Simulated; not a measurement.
**LiNbO2: pressure coefficient of the gap from its deformation potential**

These are results of DFT LDA, scalar-relativistic, plane waves, PAW, not measurements. Cutoff 420 eV, mesh 12×12×4 in the first runs.

The relaxed cell is P6_3/mmc with a = 2.870 Å, c = 10.226 Å. An equation of state gives B0 = 167.1 GPa at V0 = 9.120 Å³/atom, and gaps on the k mesh of 1.700 eV at 8.847 Å³/atom, 1.675 eV at 9.121 Å³/atom, 1.650 eV at 9.395 Å³/atom.

**Question.** Predict dE_g/dP at zero pressure, and compare with cells relaxed under pressure.

**Answer.** A parabola in ln V through the three points has the slope a = dE_g/d ln V = -0.84 eV at V0. Since dP = −B d ln V, dE_g/dP = −a/B = 5.0 meV/GPa. Separate runs under pressure gave gaps (over the zone) of 1.660 eV at -3.00 GPa, 1.675 eV at -0.02 GPa, 1.689 eV at 3.07 GPa, a slope of 4.9 meV/GPa at zero. The two routes agree within 0.1 meV/GPa. Compression widens this gap. Pressure coefficients of semilocal functionals are as a rule better than their gaps.

Timing: 18 of the runs behind this (inputs of 8 atoms) took 4.4 to 20 s of wall time each (median 11 s), on 2 threads of Intel Xeon 6975P-C (Granite Rapids) or virtual AMD Turin (Zen 5). The hosts were shared with other jobs. The program was a development build.
